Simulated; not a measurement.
The system is LaTiO3.

```
La Ti O
1.0
     3.92000    0.00000    0.00000
     0.00000    3.92000    0.00000
     0.00000    0.00000    3.92000
La Ti O
1 1 3
Direct
  0.00000 0.00000 0.00000
  0.50000 0.50000 0.50000
  0.50000 0.00000 0.50000
  0.00000 0.50000 0.50000
  0.50000 0.50000 0.00000
```

Measurements of this composition are mostly on another form, of space group No. 62.

Base run:

* Program: an electronic-structure code
* Functional: r2SCAN
* Potentials or basis: built-in PAW
* Cutoff: 500 eV (not typed: the program's choice for these potentials)
* k mesh: 7 × 7 × 7
* Occupations: fermi-dirac, width 0.05 eV
* Spin: no spin polarisation

Its results: band gap on the k mesh none (metal or under the smearing width); pressure 2.0 GPa.

The run is repeated on the same cell with these changes: functional from r2SCAN to PBEsol; cutoff from 500 eV (not typed: the program's choice for these potentials) to 420 eV (not typed: the program's choice for these potentials); k mesh from 7 × 7 × 7 to 6 × 6 × 6. What comes out?

Band gap on the k mesh none (metal or under the smearing width); pressure -2.1 GPa.

Several settings changed at once, so the effect can't be laid on one alone.

Caveats: an odd number of electrons without spin polarisation forces a metal; a magnetic or distorted state may lie lower; semilocal functionals often make such compounds metallic where correlation or magnetic order opens a gap, which also shifts bond lengths; the PAW data sets come from PBE, with cores solved anew for the run's functional, which leaves a small shift of forces and pressure; the magnetic or orbital state may not be the lowest (some runs); spin-orbit coupling is left out, which moves the levels of the heavy elements (some runs); the density of states is complete only up to the lowest level of the last band computed (some runs).

Run times: of two timed runs behind this (inputs of 5 atoms), the shorter needed 4.3 s of wall time and the longer 13 s, on 2 threads of Arm Neoverse N1. For example: r2SCAN band structure, 13 s. Launch command: `dft run input.yaml --threads 2 --pin off --max-ram 5632MiB --backend cpu --events-out ev --progress --plain --runs-dir out`. The hosts were shared, and the program was a development build.
